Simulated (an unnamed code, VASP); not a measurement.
# CaF2: VASP beside the unnamed code

```
CELL_PARAMETERS angstrom
0.00000 2.71895 2.71895
2.71895 0.00000 2.71895
2.71895 2.71895 0.00000
ATOMIC_POSITIONS crystal
Ca 0.00000 0.00000 0.00000
F 0.75000 0.75000 0.75000
F 0.25000 0.25000 0.25000
```

The cell comes from a database or a generator and needn't be the stable form of this composition.

Alike in both runs: functional r2SCAN; k mesh 8 × 8 × 8; occupations gaussian, width 0.02 eV; no spin polarisation.

The unnamed code relaxed the structure, and its values are those at the end. VASP's run is a single point on that final structure, the one shown.

|  | VASP | unnamed code |
| --- | --- | --- |
| version | VASP 6.6.1 | unnamed code |
| potentials or method | VASP PAW PBE potentials, release 64 (Ca_sv, F) | scalar-relativistic, plane waves, PAW |
| plane-wave cutoff (eV) | 520 | 500 |
| valence electrons in the cell | 24 | 24 |

The unnamed code gave:

- gap on the k mesh at the Fermi level (eV): 8.04
- least direct gap on the mesh (eV): 8.30
- pressure (GPa): 0.1

Which values does VASP return?

gap on the k mesh at the Fermi level (eV): 8.02; least direct gap on the mesh (eV): 8.29; pressure (GPa): 0.7.

With one functional, cell and mesh, what is left measures potentials, basis and numerics.

Caveats: the PAW data sets were made with another functional, which shifts forces and pressure a little (VASP). A k mesh can miss the band edges. r2SCAN opens gaps a little over a GGA but as a rule still falls short of measured ones.

Time and hardware:

|  | VASP | unnamed code |
| --- | --- | --- |
| wall time | not given | 9.3 s |
| run on | 1 core | 1 thread |
| processor | Intel Xeon 6975P-C (Granite Rapids) | Arm Neoverse V2 |
| launch command | `mpirun -np 1 vasp_std > vasp.out` | `dft run input.yaml --threads 1 --pin off --max-ram 2560MiB --backend cpu --events-out ev --progress --plain --runs-dir out` |

Each run was timed once on a host shared with other jobs, which can slow it. The unnamed code's time covers its whole relaxation, of 4 steps. The unnamed code was a development build.
